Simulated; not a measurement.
Na2Te (started from an entry of an open crystallographic database), relaxed with r2SCAN, was run under altered settings. All numbers are computed, without spin polarisation but where a row says otherwise.

```yaml
crystal:
  lattice:
    - [0.00000, 3.63908, 3.63908]
    - [3.63908, 0.00000, 3.63908]
    - [3.63908, 3.63908, 0.00000]
  atoms:
    - { symbol: Na, position: [0.25000, 0.25000, 0.25000] }
    - { symbol: Na, position: [0.75000, 0.75000, 0.75000] }
    - { symbol: Te, position: [0.00000, 0.00000, 0.00000] }
```

The base run's other keys:
```yaml
kpoints:
  mp_grid: { grid: [4, 4, 4] }
hamiltonian:
  xc: hse06
scf:
  occupations: { method: fixed }
  n_extra_bands: 4
```

It takes 12 iterations with 1893 plane waves at 420 eV and 8 k points, and leaves a mean stress of +0.10 GPa. The gap over this mesh is 2.886 eV.

Outcomes, with energy and stress as changes against the base:
```
                                  setting    outcome  ΔF (meV/atom)  Δ mean stress (GPa)  gap on the mesh (eV)  iterations
PBE hybrid, exx coeff -0.2, omega 0.3 1/Å    refused              –                    –                     –           –
    PBE hybrid, exx coeff 0.5, unscreened  converged              –                 -0.3                 5.047          15
   PBE hybrid, exx coeff 0.35, unscreened  converged              –                 -0.1                 4.128          15
    PBE hybrid, exx coeff 0.3, unscreened  converged              –                 -0.1                 3.827          11
                       basis.ecutwfc: 500  converged           -0.5                  0.0                 2.886          12
                    scf.n_extra_bands: 24  converged            0.0                  0.0                 2.886          10
```
A dash marks a value that wasn't obtained or can't be compared. Stress is positive in compression.

- PBE hybrid, exx coeff -0.2, omega 0.3 1/Å. The input is refused before any iteration. Error: invalid value for `hamiltonian.xc.exx.coeff`: must be finite and in (0, 1]; got -0.2
- PBE hybrid, exx coeff 0.5, unscreened. That is 50 % exact exchange, at all ranges, against HSE06's 25 % screened at 0.208 1/Å. The mean stress moves by -0.3 GPa and the gap on the mesh by +2.161 eV (to 5.047). Totals of different functionals aren't comparable.
- PBE hybrid, exx coeff 0.35, unscreened. That is 35 % exact exchange, at all ranges, against HSE06's 25 % screened at 0.208 1/Å. The mean stress moves by -0.1 GPa and the gap on the mesh by +1.243 eV (to 4.128). Totals of different functionals aren't comparable.
- PBE hybrid, exx coeff 0.3, unscreened. That is 30 % exact exchange, at all ranges, against HSE06's 25 % screened at 0.208 1/Å. The mean stress moves by -0.1 GPa and the gap on the mesh by +0.941 eV (to 3.827). Totals of different functionals aren't comparable.

Within 1 meV an atom, 0.1 GPa and 0.005 eV of the base stay: basis.ecutwfc: 500; scf.n_extra_bands: 24.

No spin-orbit coupling is included; it can move band edges with weight on the heavy atoms by tenths of an eV.

The program warns that its thresholds are loose for a hybrid's stress.

The meshes of the hybrids are coarse, so their gaps aren't converged to the digits shown.

Time and hardware: 6 of the runs behind this (inputs of 3 atoms) needed 7.1 to 9.6 s of wall time each (median 8.2 s), on 4 threads (processor not recorded). Among them: HSE06 single point, 7.1 s. Launch command: `dft run input.yaml --threads 4 --pin off --max-ram 3686MiB --backend cpu --events-out ev --progress --plain --runs-dir out`. The program was a development build.
